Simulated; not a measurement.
TaS$_{2}$: what symmetry allows forces and stress to be

```yaml
crystal:
  lattice:
    - [1.70683, 0.98544, 5.90302]
    - [-1.70683, 0.98544, 5.90302]
    - [0.00000, -1.97088, 5.90302]
  atoms:
    - { symbol: Ta, position: [0.83196, 0.83196, 0.83196] }
    - { symbol: S, position: [0.42042, 0.42042, 0.42042] }
    - { symbol: S, position: [0.58062, 0.58062, 0.58062] }
```

The calculation used DFT PBEsol, scalar-relativistic, plane waves, PAW.

Settings: cutoff 420 eV, Γ-centred mesh 15×15×15 on the computed 3-atom cell, Gaussian smearing of 0.10 eV; no spin polarisation.

This distorted cell has space group R3m, with 6 operations.

Question: Without a calculation: in which directions can each atom feel a force?

Answer: A force must be left unchanged by every operation that keeps its atom in place, so it lies in the space that those operations leave fixed. Atoms that the group maps onto each other feel forces of one size.
```json
{"atom": "Ta1", "site symmetry": "3m", "operations at the site": "6", "equivalent to atom": "1", "allowed force (Cartesian)": "along (0.00, 0.00, 1.00)"}
{"atom": "S2", "site symmetry": "3m", "operations at the site": "6", "equivalent to atom": "2", "allowed force (Cartesian)": "along (0.00, 0.00, 1.00)"}
{"atom": "S3", "site symmetry": "3m", "operations at the site": "6", "equivalent to atom": "3", "allowed force (Cartesian)": "along (0.00, 0.00, 1.00)"}
```

That leaves 3 independent force components of 9, tied by 1 condition that the forces sum to zero, so 2 remain. A relaxation in this cell that keeps the symmetry moves the atoms in these directions alone.

Question: And the stress tensor?

Answer: It must be invariant under the point group, which leaves 2 independent components: yz, xz, xy vanish; xx = yy.

Question: Do the computed values obey this?

Answer: Yes. Forces (eV/Å):
```
Ta1  0.000  0.000  0.717
S2   0.000  0.000 -2.241
S3   0.000  0.000  1.524
```

Stress (GPa, compression positive, xx yy zz yz xz xy): -2.68 -2.68 13.92 0.00 0.00 0.00. The program imposes the same operations on density, forces and stress, so this confirms the analysis and is no independent test of the calculation.

Spin–orbit coupling is left out, which can shift energies with elements as heavy as these. The cell holds layers, and where no dispersion correction was added their binding is poorly described. Spin polarisation was left out, and a magnetic state may lie lower.

This form isn't the usual stable structure of the compound.

Run time: the PBEsol single point behind this (3 atoms in its input) took 56 s of wall time on one thread (processor not recorded). The command was `dft run input.yaml --threads 1 --pin off --max-ram 1331MiB --backend cpu --events-out ev --progress --plain --runs-dir out`. The program was a development build.
